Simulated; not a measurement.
Write the native input for the program that does the following.

```yaml
Task: single point
Functional: PBE
Potentials_or_basis: built-in PAW
Cutoff: "420 eV (not typed: the program's choice for these potentials)"
k_mesh: 7 × 7 × 7
Occupations: fermi-dirac, width 0.05 eV
Spin: collinear spin, ferromagnetic start
Starting_moments: "[0.0, 0.0, 0.0, 4.0] μB"
```

The system is MnPt3.

```
CELL_PARAMETERS angstrom
3.90000 0.00000 0.00000
0.00000 3.90000 0.00000
0.00000 0.00000 3.90000
ATOMIC_POSITIONS crystal
Pt 0.50000 0.50000 0.00000
Pt 0.50000 0.00000 0.50000
Pt 0.00000 0.50000 0.50000
Mn 0.00000 0.00000 0.00000
```

One way to write it, as run:

input.yaml

```yaml
crystal:
  lattice:
    - [3.9, 0.0, 0.0]
    - [0.0, 3.9, 0.0]
    - [0.0, 0.0, 3.9]
  atoms:
    - { symbol: Pt, position: [0.5, 0.5, 0.0] }
    - { symbol: Pt, position: [0.5, 0.0, 0.5] }
    - { symbol: Pt, position: [0.0, 0.5, 0.5] }
    - { symbol: Mn, position: [0.0, 0.0, 0.0], spin: 4.0 }
hamiltonian:
  xc: pbe
  pseudopotentials: { kind: paw }
magnetization:
  spin_polarized: true
kpoints:
  mp_grid: { grid: [7, 7, 7] }
scf:
  occupations: { method: fermi_dirac, width: 0.05 }
output:
  forces: true
  stress: true
  eigenvalues: true
```

Potentials or basis: built-in PAW.

Launch:

```bash
$ dft run input.yaml --threads 2 --pin off --max-ram 5632MiB --backend cpu --events-out ev --progress --plain --runs-dir out
```

It gave:

| Quantity | Value |
| --- | --- |
| Pressure | 4.8 GPa |
| Band gap on the k mesh | none (metal or under the smearing width) |
| Net moment | 4.23 μB per cell |
| Absolute moment | 4.47 μB per cell |
| Site moments | Pt +0.16; Mn +3.76 μB |

It took 8.7 s on 2 threads of Intel(R) Xeon(R) Processor @ 2.50GHz (Skylake/Cascade Lake), with other jobs on the host, peak memory 0.44 GiB.
